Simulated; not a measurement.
Ba3MgNb2O9, one structure, two calculations

Cell: an entry of the Crystallography Open Database (COD), its atoms then relaxed with PBE in this cell.

Space group P-3m1 (No. 164); a = 5.7740, c = 7.0868 Å, γ = 120.00°.

| site | Wyckoff | site symmetry | x | y | z |
| --- | --- | --- | --- | --- | --- |
| Ba1 | 2d | 3m. | 0.3333 | 0.6667 | 0.6669 |
| Ba3 | 1a | -3m. | 0.0000 | 0.0000 | 0.0000 |
| Mg | 1b | -3m. | 0.0000 | 0.0000 | 0.5000 |
| Nb | 2d | 3m. | 0.3333 | 0.6667 | 0.1791 |
| O7 | 6i | .m. | 0.1712 | 0.8288 | 0.3262 |
| O13 | 3e | .2/m. | 0.5000 | 0.0000 | 0.0000 |

One atom of each set is listed.

First run. Method: Kohn–Sham DFT, PBE, plane waves and PAW, scalar-relativistic, 420 eV cutoff, Γ-centred 4×4×3 k-points, Fermi–Dirac smearing 0.02 eV.

| site | V_zz (10²¹ V/m²) | η |
| --- | --- | --- |
| Ba1 | 0.25 | 0.00 |
| Ba3 | -0.14 | 0.00 |
| Mg | -0.11 | 0.00 |
| Nb | 0.95 | 0.00 |
| O7 | -0.54 | 0.66 |
| O13 | 1.63 | 0.02 |

Second run. The same atoms and settings, except that the functional is r2SCAN and the cutoff is 500 eV.

(1) Given the first result, estimate the second.

Results:

(1) 

```csv
site,V_zz,η,change of V_zz
Ba1,0.35,0.00,+0.10
Ba3,-0.28,0.00,-0.14
Mg,-0.11,0.00,0.00
Nb,0.91,0.00,-0.04
O7,0.47,0.94,–
O13,1.85,0.03,+0.22
```

The largest change of V_zz along a kept axis is on O13, from 1.63 to 1.85. In per cent, |V_zz| changes by -4 on Nb, +13 on O (all sites that start above 0.5, bar those whose gradient vanishes or changes sign or whose main axis turns by over 40°). On O7 the largest principal value lies along another axis in the second run, so the two V_zz can't be compared directly.

Without spin–orbit coupling (the program notes it for Ba and Nb) the gradients can shift by some per cent, and by up to a factor of two, as the program warns. The database positions were far from equilibrium, so the relaxed structure may not be the compound's real one.

Of two timed runs behind this (inputs of 15 atoms), the shorter took 35 s of wall time and the longer 64 s, on one thread of Arm Neoverse V1. Launch command: `dft run input.yaml --threads 1 --pin off --max-ram 2560MiB --backend cpu --events-out ev --progress --plain --runs-dir out`. The hosts were shared, and the program was a development build.
